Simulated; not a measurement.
## Step by step: TiRh, relaxation of cell and atoms

Level of theory: DFT, PBE, all-electron LAPW, scalar-relativistic.

Command: `dft run input.yaml --threads 1 --pin off --max-ram 2048MiB --backend cpu --events-out ev --progress --plain --runs-dir out` The run took 79 s on 1 thread of Arm Neoverse V2, on a shared host.

```yaml
crystal:
  lattice:
    - [2.988, 0.0, 0.0]
    - [0.0, 2.988, 0.0]
    - [0.0, 0.0, 3.35]
  atoms:
    - { symbol: Ti, position: [0.5, 0.5, 0.5] }
    - { symbol: Rh, position: [0.0, 0.0, 0.0] }
kpoints:
  mp_grid: { grid: [11, 11, 10] }
scf:
  occupations: { method: fermi_dirac, width: 0.05 }
hamiltonian:
  xc: pbe
  pseudopotentials: { kind: all_electron, lapw: { basis_error: 0.001 } }
output:
  forces: true
  stress: true
relax:
  f_tol: 0.005
  max_steps: 80
  cell: {}
```

Spin polarisation is left out, and whether a magnetic state lies lower isn't shown here.

The cell comes from COD entry 1523124, which wasn't checked; take it as a given geometry.

Each frame lists the cell vectors (Å), then Cartesian positions (Å); symmetry keeps all forces zero. Free energies count from the first step, -153422.1181 eV.

The walk took 5 evaluations in all; steps that aren't listed are left out.

Step 1: E = 0.0 meV, P = 0.53 GPa

```
cell 2.9880 0.0000 0.0000 0.0000 2.9880 0.0000 0.0000 0.0000 3.3500
Ti    1.4940    1.4940    1.6750
Rh    0.0000    0.0000    0.0000
```

Step 2: E = -3.8 meV, P = -0.37 GPa

```
cell 2.9652 0.0000 0.0000 0.0000 2.9652 0.0000 0.0000 0.0000 3.4148
Ti    1.4826    1.4826    1.7074
Rh    0.0000    0.0000    0.0000
```

Question: How does the relaxation end?

Answer: It converges, with a = 2.967 Å, b = 2.967 Å, c = 3.405 Å, α = 90.00°, β = 90.00°, γ = 90.00° (conventional cell, space group P4/mmm). The last solve (on a basis chosen afresh for the final cell, so its energy is not quite comparable) gives E = -4.0 meV, P = -0.01 GPa:
```
cell 2.9667 0.0000 0.0000 0.0000 2.9667 0.0000 0.0000 0.0000 3.4051
Ti    1.4834    1.4834    1.7025
Rh    0.0000    0.0000    0.0000
```
